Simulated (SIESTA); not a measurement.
HgTe:

```
CELL_PARAMETERS angstrom
0.00000 3.18000 3.18000
3.18000 0.00000 3.18000
3.18000 3.18000 0.00000
ATOMIC_POSITIONS crystal
Hg 0.00000 0.00000 0.00000
Te 0.50000 0.50000 0.50000
```

Measurements of this composition are mostly on another form, of space group No. 216.

```yaml
Program: SIESTA 5.4.2
Task: single point
Functional: PBE
Potentials_or_basis: PseudoDojo 0.4 standard (PBE files)
Basis: DZP (energy shift 0.002 Ry)
Grid_cutoff: 800 Ry
Energy_shift: 0.002 Ry
k_mesh: 7 × 7 × 7
Occupations: fermi-dirac, width 0.05 eV
Spin: no spin polarisation
```

On this cell: pressure -4.4 GPa; largest force zero by symmetry; band gap on the k mesh none (metal or under the smearing width).

The same run follows on a disturbed copy (atoms moved at random, drawn with an rms of 0.05 Å):

```
CELL_PARAMETERS angstrom
0.00000 3.18000 3.18000
3.18000 0.00000 3.18000
3.18000 3.18000 0.00000
ATOMIC_POSITIONS crystal
Hg 0.98352 0.01582 0.01322
Te 0.50324 0.50903 0.48898
```

Q: What does the disturbed cell give?

A: The energy (extrapolated to zero smearing) moves by +2.5 meV/atom; pressure -4.3 GPa; largest force 0.092 eV/Å; band gap on the k mesh none (metal or under the smearing width).

Forces in eV/Å, atoms in the order of the input:
```
Hg  -0.084 -0.003  0.037
Te   0.084  0.003 -0.037
```

Stress tensor (GPa, compression positive):
```
-4.07  0.00  0.02
 0.00 -4.40  0.01
 0.02  0.01 -4.38
```

Caveats: semicore shells carry a single zeta, which can move pressures by several GPa and volumes by a few percent; the valence orbitals were made in a potential fitted to the semicore shell under them, which widens gaps by tenths of an eV or more; the basis of atomic orbitals isn't converged, which shifts pressures, moduli and gaps.

Cost: of two timed runs behind this (PBE single point; inputs of 2 atoms), the shorter took 25 s of wall time and the longer 27 s, on one thread of Arm Neoverse V1. Launch command of the longer: `siesta HgTe.fdf > HgTe.out 2>&1`. The hosts were shared with other jobs, which can slow a run.
